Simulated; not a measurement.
## Which element took the place of Ga in LaGa2?

```
Ga La
1.0
     4.35356    0.00000    0.00000
    -2.17678    3.77029    0.00000
     0.00000    0.00000    4.45652
Ga La
2 1
Direct
  0.33330 0.66670 0.50000
  0.66660 0.33330 0.50000
  0.00000 0.00000 0.00000
```

Computed with plane-wave PAW DFT: r2SCAN, 500 eV cutoff, 9×9×8 Γ-centred mesh, fermi-dirac occupations of width 0.026 eV. Spin: none. Single points at fixed atoms.

Every Ga was replaced by another element on the same fractional sites, and the cell was resized from 24.38 to 23.33 Å³ an atom (9×9×8 Γ-centred mesh, fermi-dirac occupations of width 0.100 eV).

The runs give:

```json
{"quantity": "pressure (GPa)", "LaGa2": "-1.6", "the new compound": "3.0"}
{"quantity": "formation energy (eV/atom)", "LaGa2": "-0.816", "the new compound": "-0.688"}
```

Mean Bader charges in e: the swapped site -0.74 → -0.73; La +1.48 → +1.46.

**Question.** Which of these is the best guess for the element put in?
A. Se
B. C
C. Br
D. Ge

**Answer.** D. The compound is LaGe₂. Its Ge site carries -0.73 e; Ge has 4 outer electrons, a Pauling electronegativity of 2.01 and a covalent radius of 1.20 Å, against 3, 1.81 and 1.22 Å for Ga. C has 4, 2.55 and 0.76 Å; Se has 6, 2.55 and 1.20 Å; Br has 7, 2.96 and 1.20 Å. Charge, size and the count of electrons narrow the choice, and this is the element that was used.

Origins: LaGa2, a database entry at a slightly scaled volume; LaGe2, a known structure type with other elements put in, at an estimated volume. An invented cell need not be a known compound.

Caveats: atoms and cells are not relaxed; pressure is positive in compression; a dash marks a value that doesn't apply or isn't given.

Of two timed runs behind this (inputs of 3 atoms), the shorter took 36 s of wall time and the longer 38 s, on one thread (processor not recorded). The program was a development build.
